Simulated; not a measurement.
ZnGeAs2 (I-42d) from a database structure at its r2SCAN geometry, run in a PAW code at 2 levels of theory. No spin polarisation and no zero-point or thermal motion.

The LDA input:
```yaml
crystal:
  lattice:
    - [-2.8364747277, 2.8364747277, 5.6003772931]
    - [2.8364747277, -2.8364747277, 5.6003772931]
    - [2.8364747277, 2.8364747277, -5.6003772931]
  atoms:
    - { symbol: Zn, position: [0.0, 0.0, 0.0] }
    - { symbol: Zn, position: [0.75, 0.25, 0.5] }
    - { symbol: Ge, position: [0.5, 0.5, 0.0] }
    - { symbol: Ge, position: [0.25, 0.75, 0.5] }
    - { symbol: As, position: [0.6239529073, 0.625, 0.4989529073] }
    - { symbol: As, position: [0.375, 0.8739529073, 0.9989529073] }
    - { symbol: As, position: [0.875, 0.3760470927, 0.0010470927] }
    - { symbol: As, position: [0.1260470927, 0.125, 0.5010470927] }
kpoints:
  mp_grid: { grid: [6, 6, 6] }
  band_path:
    path:
      - [0.0, 0.0, 0.0]
      - [0.0, 0.0, 0.5]
      - [0.25, 0.25, 0.25]
      - [0.0, 0.5, 0.0]
      - [0.5, 0.5, -0.5]
      - [0.3141303003, 0.6858696997, -0.3141303003]
      - [-0.3141303003, 0.3141303003, 0.3141303003]
      - [-0.1282606006, 0.1282606006, 0.5]
      - [0.5, 0.5, -0.1282606006]
    npoints: 1
hamiltonian:
  xc: lda
scf:
  occupations: { method: fixed }
  n_extra_bands: 6
output:
  forces: true
  stress: true
  eigenvalues: true
  write_density: true
  write_potential: true
  elf: true
  volumetric_format: npy
```

Main results, then, where recorded, the levels near the gap in eV from the Fermi energy (columns number the bands from 0), one row a point of the path (Γ, X, P, N, M, S, S₀, R, G):
```
Crystal: 8 atoms, lattice volume = 180.233 Å³
Symmetry: 8 space group operations
Space group: I-42d (ITA 122)
```
```
Basis set: ecut = 420 eV, 3531 PW (Γ)
Bands: 62, of which v1, the nominal top of the filled ones, is band 56 counted from 1 (55 counted from 0)
k-points: 30 of 216 (time reversal used)
Free energy (F): -34019.636230 eV
Fermi energy:    8.010709 eV
--- Forces (eV/Å), atoms counted from 1 ---
  atom   1  Zn      0.00000      0.00000      0.00000
  atom   2  Zn      0.00000      0.00000      0.00000
  atom   3  Ge      0.00000      0.00000      0.00000
  atom   4  Ge      0.00000      0.00000      0.00000
  atom   5  As      0.00000      0.15438      0.00000
  atom   6  As      0.15438      0.00000      0.00000
  atom   7  As    -0.15438      0.00000      0.00000
  atom   8  As      0.00000    -0.15438      0.00000
--- Stress (GPa, compression-positive) ---
       -2.452341       0.000000       0.000000
        0.000000      -2.452341       0.000000
        0.000000       0.000000      -2.420160
  P = ⅓ Tr σ = -2.4416 GPa (-24.416 kbar)
```
```tsv
band_53	band_54	band_55	band_56	band_57	band_58
-0.078	-0.078	0.000	0.008	1.131	1.337
-1.236	-0.793	-0.793	0.480	0.480	2.496
-1.209	-1.170	-1.170	1.264	1.264	2.189
-1.915	-1.630	-1.021	1.944	2.126	2.497
-1.949	-1.374	-1.374	0.951	0.951	1.214
-2.086	-1.237	-0.895	1.136	2.042	2.043
-2.086	-1.237	-0.895	1.136	2.042	2.043
-1.352	-1.177	-1.177	0.926	0.926	3.114
-1.352	-1.177	-1.177	0.926	0.926	3.114
```

LDA gives a direct gap of 0.01 eV at Γ. (So small a gap could close between the points sampled.)

PBE0. Against the first input these blocks differ (the band path and keys that only write files left aside):
```yaml
kpoints:
  mp_grid: { grid: [4, 4, 4] }
hamiltonian:
  xc: pbe0
```

```
Basis set: ecut = 420 eV, 3531 PW (Γ)
Bands: 62, of which v1, the nominal top of the filled ones, is band 56 counted from 1 (55 counted from 0)
k-points: 13 of 64 (time reversal used)
Exchange kernel: α = 0.2500, full range, Wigner–Seitz truncation, v(0) = 17641.3910 eV·Å³, q-mesh 4×4×4
hybrid outer 1: dexx = +7.334e-2 eV, tail = 4.73e-4 eV
hybrid outer 2: dexx = +1.791e-5 eV, tail = 2.96e-7 eV, Δε = 6.41e-3 eV, ΔF = 3.64e-3 eV/Å
hybrid outer 3: dexx = +4.696e-9 eV, tail = 5.35e-10 eV, Δε = 1.05e-4 eV, ΔF = 1.45e-4 eV/Å
Free energy (F): -34660.380678 eV
Fermi energy:    7.613747 eV
--- Forces (eV/Å), atoms counted from 1 ---
  atom   1  Zn      0.00000      0.00000      0.00000
  atom   2  Zn      0.00000      0.00000      0.00000
  atom   3  Ge      0.00000      0.00000      0.00000
  atom   4  Ge      0.00000      0.00000      0.00000
  atom   5  As      0.00000    -0.16973      0.00000
  atom   6  As    -0.16973      0.00000      0.00000
  atom   7  As      0.16973      0.00000      0.00000
  atom   8  As      0.00000      0.16973      0.00000
--- Stress (GPa, compression-positive) ---
        0.477723       0.000000       0.000000
        0.000000       0.477723       0.000000
        0.000000       0.000000       0.404242
  P = ⅓ Tr σ = 0.4532 GPa (4.532 kbar)
```
```tsv
band_53	band_54	band_55	band_56	band_57	band_58
-0.084	-0.084	0.000	1.604	2.449	2.738
-1.362	-0.909	-0.909	1.912	1.912	4.065
-1.333	-1.282	-1.282	2.651	2.651	3.771
-2.129	-1.752	-1.142	3.421	3.609	3.964
-2.143	-1.555	-1.555	2.284	2.284	2.533
-2.319	-1.350	-1.013	2.472	3.506	3.591
-2.319	-1.350	-1.013	2.472	3.506	3.591
-1.471	-1.273	-1.273	2.336	2.336	4.676
-1.471	-1.273	-1.273	2.336	2.336	4.676
```

PBE0 gives a direct gap of 1.60 eV at Γ. The mean stress, +0.5 GPa, is small, and the program warns that its thresholds are loose for a hybrid's stress.

The hybrids run on coarser meshes, which limits their stresses and small splittings of levels.

Totals of different functionals can't be compared.

Spin-orbit coupling is left out.

Wall-clock times with 8 atoms in the input: LDA single point, 17 s on 2 threads; PBE band structure, 36 s on 2 threads; PBE relaxation, 50 s on 2 threads; r2SCAN relaxation, 2 min on 2 threads; PBE0 single point, 3.2 min on one NVIDIA H100 GPU, with 2 threads. They ran on 2 threads of AMD EPYC 7R13 (Zen 3), plus one NVIDIA H100 GPU for one of the runs. This isn't a like-for-like benchmark. The hosts were shared, so the times are rough. The program was a development build.
